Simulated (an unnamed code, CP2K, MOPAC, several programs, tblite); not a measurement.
## AgBiSCl2 (Cmcm) from semi-empirical methods to plane-wave DFT

A 10-atom cell of AgBiSCl2 started from a crystallographic database, relaxed with r2SCAN+rVV10 in the unnamed code, was computed with several methods. It is orthorhombic, Cmcm (No. 63); conventional cell a = 3.987 Å, b = 13.610 Å, c = 8.739 Å, 23.71 Å³ an atom. Ag has 2 S at 2.45 Å and 4 Cl at 2.97 Å; Bi has 2 S at 2.67 Å and 6 Cl at 2.83–3.14 Å; S has 2 Ag at 2.45 Å and 2 Bi at 2.67 Å; Cl has 3 Bi at 2.83–3.14 Å and 2 Ag at 2.97 Å. (Simulation; spin polarisation is off.)

```
CELL_PARAMETERS angstrom
1.99372 -6.80479 0.00000
1.99372 6.80479 0.00000
0.00000 0.00000 8.73860
ATOMIC_POSITIONS crystal
Ag 0.00000 0.00000 0.50000
Ag 0.00000 0.00000 0.00000
Bi 0.71148 0.28852 0.25000
Bi 0.28852 0.71148 0.75000
S 0.08114 0.91886 0.25000
S 0.91886 0.08114 0.75000
Cl 0.65662 0.34338 0.56244
Cl 0.34338 0.65662 0.06244
Cl 0.34338 0.65662 0.43756
Cl 0.65662 0.34338 0.93756
```

Gaps and times are for a single point on this cell; volume and bulk modulus come from each method's own relaxation or energy curve at fixed shape, which is too stiff where a cell has free coordinates or axes. Times are rough, from shared hosts (Arm Neoverse V1), and each method has its own mesh and cell size. A double dagger marks a value from a curve with shape and coordinates held. A star marks a curve whose lowest point is an end point. PM7 (MOPAC), GFN1-xTB (tblite), GFN2-xTB (tblite) treat a cluster of cells at its zone centre, which samples few k points: where these miss a band edge, the gap comes out too large for that reason alone. Gaps from k meshes are read at a limited set of points (mesh, symmetry points, PBE's band edges), so each method's own least gap may be somewhat smaller. xTB and the PM methods were fitted mostly to molecules, and can miss a solid's gap by electronvolts. Minimal bases can be far off for gaps. Curves at held shape can't give the bulk modulus of a layered or molecular crystal, so none is listed. d marks a direct gap, i an indirect one (no mark: not told apart), a dash a value that wasn't computed or didn't pass its checks.

| method | kind | gap (eV) | own volume (Å³/atom) | bulk modulus (GPa) | atoms computed | processor time |
| --- | --- | --- | --- | --- | --- | --- |
| GFN1-xTB (tblite) | tight binding | 1.47 | 21.84‡ | – | 60 | – |
| GFN2-xTB (tblite) | tight binding | 1.75 | 21.99‡ | – | 60 | – |
| light PBE (260 eV, its own mesh) | light plane-wave | 1.11 d | – | – | 10 | 11 s |
| PBE/SZV (CP2K) | small basis | 0.72 d | 26.17*‡ | – | 10 | – |
| PBE | semilocal | 1.05 d | – | – | 10 | 50 s |
| PBE/DZVP (CP2K) | small basis | 0.90 d | 25.10‡ | – | 10 | – |
| r2SCAN | semilocal | 1.34 d | – | – | 10 | 110 s |
| PM7 (MOPAC) | semi-empirical | 3.30 | – | – | 60 | – |

Against r2SCAN (1.34 eV) the nearest gap at the points sampled is that of GFN1-xTB (tblite) (+0.12 eV) and the farthest that of PM7 (MOPAC) (+1.95 eV). r2SCAN is only a yardstick of convenience: semilocal gaps usually lie below measured ones, which GLLB-SC and hybrids aim to mend.

Runs without a result: GLLB-SC (GPAW) (single point, out of time).

Spin-orbit coupling is left out; in compounds of Pb, Bi, Tl or Hg it can lower a gap by up to about 1 eV, split its edges or invert the bands.
